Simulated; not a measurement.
La₂CO₅ — ¹³⁹La nuclear quadrupole resonance

Cell: a Materials Project structure (computed, not necessarily an observed phase), atoms as given.

```cif
data_La2CO5
_symmetry_space_group_name_H-M 'Ama2'
_symmetry_Int_Tables_number 40
_cell_length_a 15.9805
_cell_length_b 7.0735
_cell_length_c 4.1463
_cell_angle_alpha 90.000
_cell_angle_beta 90.000
_cell_angle_gamma 90.000
loop_
_atom_site_label
_atom_site_type_symbol
_atom_site_symmetry_multiplicity
_atom_site_Wyckoff_symbol
_atom_site_fract_x
_atom_site_fract_y
_atom_site_fract_z
La La 8 c 0.4053 0.1664 0.4989
C C 4 b 0.2500 0.0338 0.1013
O7 O 8 c 0.3218 0.9913 0.9725
O11 O 8 c 0.9431 0.1673 0.4981
O15 O 4 b 0.2500 0.1229 0.3724
```

One atom of each set is listed; the run and its k-mesh use a cell of 16 atoms with edges of 15.98, 4.10, 4.10 Å.

Computed with an electronic-structure code: DFT, PBE, plane waves and PAW, scalar-relativistic, 420 eV cutoff, Γ-centred 2×7×7 k-points, Fermi–Dirac smearing 0.02 eV.

¹³⁹La: I = 7/2, Q = 206.0 mb (year-2017 value). Static lattice, zero field.

**Question.** The simulated lines lie at 4.31, 5.41, 8.50, 9.72 MHz. What are |C_Q|, η and |V_zz| at La?

**Answer.** For I = 7/2 and η = 0 the lines are |C_Q|/14 times 1, 2 and 3; η shifts the lowest up most. At large η the states mix, and weaker lines appear at sums of the main ones; lines under 5 % of the strongest are left out. Here |C_Q| = 40.4 MHz, η = 0.42 and |V_zz| = 8.11 × 10²¹ V/m². The calculation gives V_zz negative; the lines don't show the sign. The site has 8 O at 2.42–2.84 Å.

The largest force is 0.3 eV/Å, so the atoms aren't at the calculated equilibrium and relaxing them would move these values. Without spin–orbit coupling (the program notes it for La) the gradients can shift by some per cent, and by up to a factor of two, as the program warns.

Hardware: 1 thread of AMD EPYC 7R43 64-Core Processor (Zen 3) (x86_64; 50 cores open to the job, memory cap 2.5 GiB, no GPU), a shared host with a load of 0.5 a core. Wall time 2 min, CPU time 2 min, peak memory 0.84 GiB.
